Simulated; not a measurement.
ZnS with Sn replacing Zn: ¹¹⁹Sn Mössbauer parameters

Cell: a supercell of ZnS (space group R3m) built from a structure deposited in the COD, with the ions relaxed around the defect (PBE).

```cif
data_Zn19SnS20
_symmetry_space_group_name_H-M 'Cm'
_symmetry_Int_Tables_number 8
_cell_length_a 13.2675
_cell_length_b 7.6600
_cell_length_c 15.7823
_cell_angle_alpha 90.000
_cell_angle_beta 98.054
_cell_angle_gamma 90.000
loop_
_atom_site_label
_atom_site_type_symbol
_atom_site_symmetry_multiplicity
_atom_site_Wyckoff_symbol
_atom_site_fract_x
_atom_site_fract_y
_atom_site_fract_z
Zn1 Zn 2 a 0.0002 0.0000 0.9981
Zn2 Zn 4 b 0.2474 0.2521 0.9922
Zn4 Zn 2 a 0.5014 0.0000 0.9913
Sn Sn 2 a 0.3724 0.0000 0.2147
Zn6 Zn 4 b 0.6165 0.2512 0.1983
Zn8 Zn 2 a 0.8660 0.0000 0.1979
Zn9 Zn 2 a 0.2272 0.0000 0.4063
Zn10 Zn 4 b 0.4867 0.2590 0.4060
Zn12 Zn 2 a 0.7328 0.0000 0.4000
Zn13 Zn 2 a 0.4315 0.0000 0.5918
Zn14 Zn 4 b 0.6845 0.2481 0.6037
Zn16 Zn 2 a 0.9320 0.0000 0.6022
Zn17 Zn 2 a 0.3014 0.0000 0.7982
Zn18 Zn 4 b 0.5480 0.2486 0.7957
Zn20 Zn 2 a 0.8005 0.0000 0.7993
S21 S 2 a 0.0245 0.0000 0.1486
S22 S 4 b 0.2680 0.2656 0.1406
S24 S 2 a 0.5380 0.0000 0.1391
S25 S 2 a 0.3976 0.0000 0.3926
S26 S 4 b 0.6406 0.2503 0.3485
S28 S 2 a 0.8911 0.0000 0.3483
S29 S 2 a 0.2544 0.0000 0.5556
S30 S 4 b 0.5114 0.2564 0.5553
S32 S 2 a 0.7577 0.0000 0.5498
S33 S 2 a 0.4573 0.0000 0.7456
S34 S 4 b 0.7092 0.2491 0.7521
S36 S 2 a 0.9574 0.0000 0.7502
S37 S 2 a 0.3253 0.0000 0.9482
S38 S 4 b 0.5734 0.2529 0.9450
S40 S 2 a 0.8263 0.0000 0.9478
```

One atom of each set is listed; the run and its k-mesh use a cell of 40 atoms with edges of 15.78, 31.56, 31.56 Å.

All values are calculated (DFT, PBE, plane waves and PAW, scalar-relativistic, 420 eV cutoff, Γ-centred 5×3×3 k-points, Fermi–Dirac smearing 0.01 eV), not measured.

Isomer shifts (against SnO₂) follow from the electron density at the nucleus, δ = α(ρ − ρ₀), with α = 0.099 mm s⁻¹ a₀³ and ρ₀ = 183191.44 a₀⁻³ from a line fitted to 8 measured compounds at this level of theory (rms miss 0.12 mm/s). ΔE_Q = ½eQV_zz(1 + η²/3)^½ with Q = -0.132 b for the 23.9 keV state.

Task: Where do the absorption lines lie?

Result: Sn (1 atom a cell): δ = 3.89, |ΔE_Q| = 0.38 mm/s, a doublet at 3.70 and 4.09 mm/s.

The defect repeats with the cell of 40 atoms, so it feels its images: sites between two images don't show the values beside a lone defect, and zeros or small values of η there can come from the images' arrangement. The relaxation keeps the site symmetry m of the start, so the impurity can move only within its mirror plane; a start off the site could end lower. Without spin–orbit coupling (the program notes it for Sn) the gradients can shift by some per cent, and by up to a factor of two, as the program warns. Shifts outside the range of the fitted compounds (-0.5 to 3.2 mm/s for Sn) are extrapolations.

Time and hardware: the run behind this (40 atoms in its input) took 11 min (wall time) on 4 threads of Intel Xeon Platinum 8488C (Sapphire Rapids). Command: `dft run input.yaml --threads 4 --pin off --max-ram 8192MiB --backend cpu --events-out ev --progress --plain --runs-dir out`. The host was shared, and the program was a development build.
